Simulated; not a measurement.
YbNi2:

```
CELL_PARAMETERS angstrom
0.00000 3.54950 3.54950
3.54950 0.00000 3.54950
3.54950 3.54950 0.00000
ATOMIC_POSITIONS crystal
Yb 0.75000 0.75000 0.75000
Yb 0.50000 0.50000 0.50000
Ni 0.12500 0.62500 0.12500
Ni 0.12500 0.12500 0.62500
Ni 0.62500 0.12500 0.12500
Ni 0.12500 0.12500 0.12500
```

Base run:

```yaml
Program: an electronic-structure code
Functional: RPBE
Potentials_or_basis: built-in PAW
Cutoff: "420 eV (not typed: the program's choice for these potentials)"
k_mesh: 7 × 7 × 7
Occupations: fermi-dirac, width 0.05 eV
Spin: collinear spin, ferromagnetic start
Starting_moments: "[1.0, 1.0, 1.0, 1.0, 1.0, 1.0] μB"
```

Its results: band gap on the k mesh none (metal or under the smearing width); pressure 6.1 GPa; net moment 0.25 μB per cell.

Problem. The run is repeated on the same cell with these changes: functional from RPBE to BPBE. What comes out?

Solution. Band gap on the k mesh none (metal or under the smearing width); pressure 1.7 GPa; net moment 0.00 μB per cell.

Caveats: spin-orbit coupling is left out, which moves the levels of the heavy elements; without U or exact exchange the f levels are misplaced, which can close gaps and shift moments and volumes; the PAW data sets come from PBE, with cores solved anew for the run's functional, which leaves a small shift of forces and pressure; the starting moments weren't kept.

Wall time of the runs with 6 atoms in the input: BPBE band structure, 51 s; RPBE band structure, 51 s. They ran on 2 threads of Arm Neoverse V2. Launch command: `dft run input.yaml --threads 2 --pin off --max-ram 5120MiB --backend cpu --events-out ev --progress --plain --runs-dir out`. The times give a sense of scale, and aren't a controlled comparison. The hosts were shared with other jobs. The program was a development build.
